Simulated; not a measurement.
# AlAu₂: what symmetry allows forces and stress to be

```yaml
crystal:
  lattice:
    - [-1.65172, 1.67889, 4.75387]
    - [1.54579, -1.67985, 4.71399]
    - [1.67024, 1.69837, -4.75424]
  atoms:
    - { symbol: Al, position: [0.00000, 0.00000, 0.00000] }
    - { symbol: Au, position: [0.57988, 0.59017, 0.87511] }
    - { symbol: Au, position: [0.42012, 0.40983, 0.12489] }
```

Method: DFT PBEsol, scalar-relativistic, plane waves, PAW.

Cutoff 420 eV; k points 12×12×16 on the computed 3-atom cell (Γ-centred); Gaussian smearing, width 0.10 eV; no spin polarisation.

This distorted cell has space group P-1, with 2 operations.

Problem. Without a calculation: in which directions can each atom feel a force?

Solution. A force must be left unchanged by every operation that keeps its atom in place, so it lies in the space that those operations leave fixed. Atoms that the group maps onto each other feel forces of one size.
| atom | site symmetry | operations at the site | equivalent to atom | allowed force (Cartesian) |
| --- | --- | --- | --- | --- |
| Al1 | -1 | 2 | 1 | none |
| Au2 | 1 | 1 | 2 | any direction |
| Au3 | 1 | 1 | 2 | any direction |

That leaves 3 independent force components of 9. A relaxation in this cell that keeps the symmetry moves the atoms in these directions alone.

Problem. And the stress tensor?

Solution. It must be invariant under the point group, which leaves 6 independent components.

Problem. Do the computed values obey this?

Solution. Yes. Forces (eV/Å):
```
Al1  0.000  0.000  0.000
Au2  0.729  0.843 -0.172
Au3 -0.729 -0.843  0.172
```

Stress (GPa, compression positive, xx yy zz yz xz xy): 0.47 -1.47 -1.80 0.23 1.29 4.29. The program imposes the same operations on density, forces and stress, so this confirms the analysis and is no independent test of the calculation.

Spin–orbit coupling is left out, which can shift energies with elements as heavy as these.

The PBEsol single point behind this (3 atoms in its input) took 32 s on one thread (processor not recorded). The program was a development build.
